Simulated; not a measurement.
## Cd: stiffness from a series of strains

```xyz
2
Lattice="2.9789 0.0000 0.0000 -1.4894 2.5798 0.0000 0.0000 0.0000 5.6177" Properties=species:S:1:pos:R:3 pbc="T T T"
Cd    0.0000    1.7199    1.4044
Cd    1.4894    0.8599    4.2132
```

Atoms are numbered in the order listed.

The cell is COD entry 9008490, as deposited and not checked against the literature; nothing was relaxed.

All numbers below come from DFT, PBE, all-electron LAPW, scalar-relativistic.

Sampling and basis: a Γ-centred 14×14×7 k mesh, Fermi–Dirac smearing of 0.05 eV, basis error target 0.25 meV/atom, no spin polarisation.

The strain is applied along the Cartesian axes of the cell as listed (the other components stay zero). Fractional coordinates are held (clamped ions).

σ is the change of stress from the unstrained cell, whose pressure is 3.00 GPa (positive in compression); in σ tension is positive, so slopes are stress–strain coefficients at that pressure. In a metal the k mesh adds noise.

Only quantities that a quadratic follows smoothly over the whole series are listed; rougher ones are left out.

| εxx = εyy | σzz (GPa) | σxx (GPa) |
| --- | --- | --- |
| -0.0300 | -2.89 | -6.35 |
| -0.0200 | -1.74 | -3.97 |
| 0.0000 | 0.00 | 0.00 |
| 0.0100 | 0.75 | 1.59 |
| 0.0200 | 1.45 | 2.90 |
| 0.0300 | 2.08 | 3.99 |

(1) Fit the series and read off the stiffness at zero strain.

(2) One run, at εxx = εyy = -0.0100, is withheld. Predict its row.

Answers

(1) Least-squares fits y = p0 + p1 x + p2 x² to the rows give σzz (GPa): p1 = 81.8, p2 = -440; σxx (GPa): p1 = 172, p2 = -1300. So C13 + C23 = 82 GPa and C11 + C12 = 172 GPa, for these axes.

(2) The fits give -0.86, -1.86; the run gave -0.81, -1.86.

Time and hardware: 7 timed runs behind this (inputs of 2 atoms) needed 21 to 30 s of wall time each (median 22 s), on one thread of various AMD EPYC, Arm Neoverse and Intel Xeon processors. Launch command: `dft run input.yaml --threads 1 --pin off --max-ram 3072MiB --backend cpu --events-out ev --progress --plain --runs-dir out`. The hosts were shared, and the program was a development build.
